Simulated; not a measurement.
Input of a run:

The input input.yaml:

```yaml
crystal:
  lattice:
    - [2.97, 0.0, 0.0]
    - [-1.485, 2.5720954492, 0.0]
    - [0.0, 0.0, 3.07]
  atoms:
    - { symbol: Cr, position: [0.0, 0.0, 0.0], spin: 2.77 }
    - { symbol: B, position: [0.6666666667, 0.3333333333, 0.5] }
    - { symbol: B, position: [0.3333333333, 0.6666666667, 0.5] }
hamiltonian:
  xc: pbe
  pseudopotentials: { kind: paw }
magnetization:
  spin_polarized: true
kpoints:
  mp_grid: { grid: [10, 10, 9] }
scf:
  occupations: { method: fermi_dirac, width: 0.05 }
output:
  forces: true
  stress: true
  eigenvalues: true
```

Potentials or basis: built-in PAW.

Run with:

```sh
$ dft run input.yaml --threads 2 --pin off --max-ram 5632MiB --backend cpu --events-out ev --progress --plain --runs-dir out
```

Problem. Predict the band gap on the k mesh.

Solution. None (metal or under the smearing width).

Problem. What does it give for the absolute moment?

Solution. 1.33 μB per cell.

Stress tensor (GPa, compression positive):
```
-3.42  0.00  0.00
 0.00 -3.42  0.00
 0.00  0.00 -6.21
```

Caveat: a cell with one magnetic atom can't hold antiferromagnetic order, which such compounds often take.

A run of the PBE single point behind this (3 atoms in its input) took 2.6 s on 2 threads of Arm Neoverse V2, with a peak memory of 0.32 GiB. The host was shared with other jobs. The program was a development build.
